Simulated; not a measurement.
This input for ThIr3B2 was spoiled on purpose:

```yaml
crystal:
  lattice:
    - [5.494422652102, 7.886747010452e-11, 0.0]
    - [-2.747211326119, 4.758309595809, 0.0]
    - [0.0, 0.0, 3.2306277281]
  atoms:
    - { symbol: Th, position: [0.0, 0.0, 0.0] }
    - { symbol: B, position: [0.3333333333333, 0.6666666666667, 0.0] }
    - { symbol: B, position: [0.6666666666667, 0.3333333333333, 0.0] }
    - { symbol: Ir, position: [0.5, 0.0, 0.5] }
    - { symbol: Ir, position: [0.5, 0.5, 0.5] }
    - { symbol: Ir, position: [0.0, 0.5, 0.5] }
basis:
  ecutwfc: 420
  ecutrho_ratio: 4
kpoints:
  mp_grid: { grid: [6, 6, 10] }
hamiltonian:
  xc: pbe
scf:
  Occupations: { method: gaussian, width: 0.05 }
  max_iter: 100
output:
  forces: true
  stress: true
```

Launched as:
```sh
dft run input.yaml --threads 4 --pin off --max-ram 8192MiB --backend cpu --events-out ev --progress --plain --runs-dir out
```

What is wrong with it?

A misspelt key. Against the sound input: scf.occupations: "occupations" → "Occupations" (the cap on iterations is only a precaution).

What the program printed:

```
Error: YAML parse error: error: line 21 column 3: unknown field `Occupations`, expected one of max_iter, algorithm, n_extra_bands, self_checks, convergence, lower_state_search, omitted_lower_state_checks, lower_solution_reach, mixing, occupations, eigensolver, initial_density, exx
  --> <input>:21:3
   |
```

The input was refused before any iteration. It ran for 0.02 s on 4 threads of Arm Neoverse V2 (shared host), peak memory 0.021 GiB. The run before the change (PBE, 420 eV, 6×6×10 mesh) gave:

| run | P (GPa) | gap on the mesh (eV) | cell moment (μB) | largest force component (eV/Å) |
| --- | --- | --- | --- | --- |
| sound | 0.0 | metal | – | 0.000 |

The chain of runs began from a cell as deposited in COD, expanded in volume.

Of that run: The cell is a metal with an odd number of electrons, and spin polarisation wasn't tried.
